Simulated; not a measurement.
# Run, Cd₂As₃I

The input, for the program (plane waves, PAW):

```yaml
crystal:
  lattice:
    - [4.237, 4.818608, 0.0]
    - [4.237, -4.818608, 0.0]
    - [1.47622, 0.0, -7.850223]
  atoms:
    - { symbol: Cd, position: [0.3895, 0.1007, 0.71] }
    - { symbol: Cd, position: [0.8993, 0.6105, 0.79] }
    - { symbol: Cd, position: [0.6105, 0.8993, 0.29] }
    - { symbol: Cd, position: [0.1007, 0.3895, 0.21] }
    - { symbol: As, position: [0.1715, 0.0771, 0.0307] }
    - { symbol: As, position: [0.9229, 0.8285, 0.4693] }
    - { symbol: As, position: [0.8285, 0.9229, 0.9693] }
    - { symbol: As, position: [0.0771, 0.1715, 0.5307] }
    - { symbol: As, position: [0.7905, 0.2095, 0.75] }
    - { symbol: As, position: [0.2095, 0.7905, 0.25] }
    - { symbol: I, position: [0.3736, 0.6264, 0.75] }
    - { symbol: I, position: [0.6264, 0.3736, 0.25] }
  symmetry: { tolerance: 0.0003 }
kpoints:
  mp_grid: { grid: [4, 4, 4], shift: [0, 0, 0] }
  band_path:
    path:
      - [0.0, 0.0, 0.0]
      - [0.5, -0.5, 0.0]
      - [0.5, -0.5, -0.5]
      - [0.0, 0.0, -0.5]
      - [0.0, 0.0, 0.0]
    npoints: 13
magnetization:
  spin_polarized: false
scf:
  occupations: { method: fermi_dirac }
  lower_state_search: "off"
  max_iter: 200
hamiltonian:
  pseudopotentials: { kind: paw }
  xc: pbe
basis:
  ecutwfc: 420
  fft_grid_basis: typed
output:
  forces: true
  stress: true
  eigenvalues: true
  bader: true
  populations: true
  elf: true
  write_potential: true
  volumetric_format: npy
  dos:
    e_range: [-12, 8]
    de: 0.05
    projected: { site_lists: { As: [As], Cd: [Cd], I: [I] } }
checkpoint:
  read: saved_state
```

The saved state is an earlier solution for the same cell, perhaps on another mesh. 

Parts of the output:

```
Pseudopotentials: kind: paw
Pseudopotential: Cd, paw, valence charge 20, recommended cutoff 420 eV (normal), Cd.paw
Pseudopotential: As, paw, valence charge 15, recommended cutoff 420 eV (normal), As.paw
Pseudopotential: I, paw, valence charge 17, recommended cutoff 420 eV (normal), I.paw
Functional definition: PBE
  exchange = pbe_x(kappa = kappa, mu = beta*pi^2/3)
  correlation = pbe_c(beta = beta)
Crystal: 12 atoms, lattice volume = 320.547 Å³
Basis set: ecut = 420 eV, 6257 PW (Γ), exchange–correlation on 90×90×108 points (8 copies of the dense FFT grid, shifted against one another)
Bands: 123, of which v1, the nominal top of the filled ones, is band 102 counted from 1 (101 counted from 0)
Symmetry: 4 space group operations
Space group: C2/c (ITA 15), of the structure as read, at distance tolerance 2.1e-3 Å
k-points: 24 of 64
Initial density: read from a saved state, or passed on in memory by an earlier SCF of this step, an earlier step, the calling program or the single point that the run made first
Functional: x = pbe(κ = 0.804, μ = 0.2195), c = pbe(β = 0.0667)
SCF iter   1: F=—  Δρ=6.13e-4  dr2=1.79e-3
SCF iter   2: F=—  Δρ=3.32e-4  dr2=5.26e-4
SCF iter   3: F=—  Δρ=9.65e-5  dr2=4.51e-5
SCF iter   4: F=—  Δρ=3.52e-5  dr2=5.67e-6
SCF iter   5: F=—  Δρ=1.31e-5  dr2=6.95e-7
SCF iter   6: F=—  Δρ=6.12e-6  dr2=1.16e-7
SCF iter   7: F=-77182.9634 eV  Δρ=1.49e-6  dr2=1.08e-8
Free energy (F): -77182.9634 eV
Harris-Foulkes:  -77182.9634 eV  (|F-HF|=1.21e-8)
Internal energy: -77182.9608 eV  (E = F + TS)
E sigma→0 (E₀):  -77182.9621 eV
Entropy (-TS):   -0.0026 eV (-0.219 meV/atom)
Fermi energy:    9.3552 eV
--- Per-component energies (eV) ---
  E_band       = -4120.0420
  E_kinetic    = 3015.3435
  E_local      = -29587.5420  (includes V_loc(G=0)·N_el)
  E_nonlocal   = -4071.9190
  E_hartree    = 14871.6174
  E_xc         = -1438.3372
  E_vxc        = -1619.1631  (∫ρ·V_xc dr)
  E_paw        = -36975.6923  (= ΣΔE_a)
  E_vpaw       = -1599.9986  (= ΣTr[D̂ρ^β])
  E_aug_tail   = 0.0000  (compensation charges beyond the density's cutoff)
  E_ewald      = -22996.4313
  E_smearing   = -0.0026  (= −TS)
--- Forces (eV/Å), atoms counted from 1 ---
  atom   1  Cd    -0.0075     0.0315     0.0313
  atom   2  Cd     0.0075     0.0315    -0.0313
  atom   3  Cd     0.0075    -0.0315    -0.0313
  atom   4  Cd    -0.0075    -0.0315     0.0313
  atom   5  As     0.1393    -0.0045     0.1406
  atom   6  As    -0.1393    -0.0045    -0.1406
  atom   7  As    -0.1393     0.0045    -0.1406
  atom   8  As     0.1393     0.0045     0.1406
  atom   9  As     0.0000    -0.1611     0.0000
  atom  10  As     0.0000     0.1611     0.0000
  atom  11  I      0.0000     0.0436     0.0000
  atom  12  I      0.0000    -0.0436     0.0000
--- Stress (GPa, compression-positive) ---
        2.2202       0.0000       0.0483
        0.0000       2.2915       0.0000
        0.0483       0.0000       2.3352
  P = ⅓ Tr σ = 2.2823 GPa (22.823 kbar)
--- Bader charges: 12 sites ---
  site symbol  charge [e]  shift [e]
     0     Cd      0.5426     0.0012
     1     Cd      0.5426     0.0012
     2     Cd      0.5426     0.0012
     3     Cd      0.5426     0.0012
     4     As     -0.1954     0.0006
     5     As     -0.1954     0.0006
     6     As     -0.1954     0.0006
     7     As     -0.1954     0.0006
     8     As     -0.2084     0.0011
     9     As     -0.2084     0.0011
    10      I     -0.4860     0.0000
    11      I     -0.4860     0.0000
```

Absolute energies hang on the potentials; compare differences alone.

Origin: a database entry at a rescaled volume.

Run time: the run behind this (12 atoms in its input) took 5.8 min of wall time on one thread (processor not recorded). The program was a development build.
